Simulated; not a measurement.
¹⁷O NMR of the central transition in CsPH4N2O2

Cell: a Materials Project structure (computed, not necessarily an observed phase).

Space group P4_32_12 (No. 96); a = 5.6563, c = 15.7218 Å.

```csv
site,Wyckoff,site symmetry,x,y,z
Cs,4a,..2,0.1503,0.8497,0.2500
H5,8b,1,0.9909,0.3671,0.3109
H7,8b,1,0.2126,0.7913,0.8641
P,4a,..2,0.1107,0.1107,0.0000
N,8b,1,0.1420,0.3164,0.0780
O,8b,1,0.1251,0.8451,0.4566
```

One atom of each set is listed.

Method: Kohn–Sham DFT, r2SCAN, plane waves and PAW, scalar-relativistic, 500 eV cutoff, Γ-centred 4×4×2 k-points, Fermi–Dirac smearing 0.02 eV.

¹⁷O has I = 5/2 and Q = -25.58 mb (Pyykkö 2018); at 35.2 T its Larmor frequency is ν₀ = 203.3 MHz. Only the quadrupole interaction is simulated: positions count from each site's isotropic chemical shift, and J coupling is left out, as are shift anisotropy and dipolar coupling, which fast spinning averages.

Problem. Give C_Q, η, the quadrupolar product P_Q = |C_Q|(1 + η²/3)^½, the second-order isotropic shift and the breadth of the pattern (fast magic-angle spinning) for each O site.

Solution. 

```json
{"site": "O", "first shell": "1 P at 1.52 Å; also 3 Cs at 3.15–3.25 Å", "C_Q (MHz)": "-5.01", "η": "0.20", "P_Q (MHz)": "5.04", "δ_QIS (ppm)": "-3.69", "breadth (kHz)": "1.69"}
```

δ_QIS = −(ν_Q²/30ν₀²)[I(I+1) − 3/4](1 + η²/3) × 10⁶ ppm with ν_Q = 3|C_Q|/[2I(2I−1)]; it falls as 1/B₀² in ppm, and the breadth as 1/B₀ in kHz.

At O V_zz points along its bond to P (within 1°).

The largest force is 0.6 eV/Å, so the atoms aren't at the calculated equilibrium and relaxing them would move these values.

The run behind this (40 atoms in its input) took 88 s on one thread of Intel Xeon Platinum 8559C (Emerald Rapids). The command was `dft run input.yaml --threads 1 --pin off --max-ram 3072MiB --backend cpu --events-out ev --progress --plain --runs-dir out`. The host was shared, and the program was a development build.
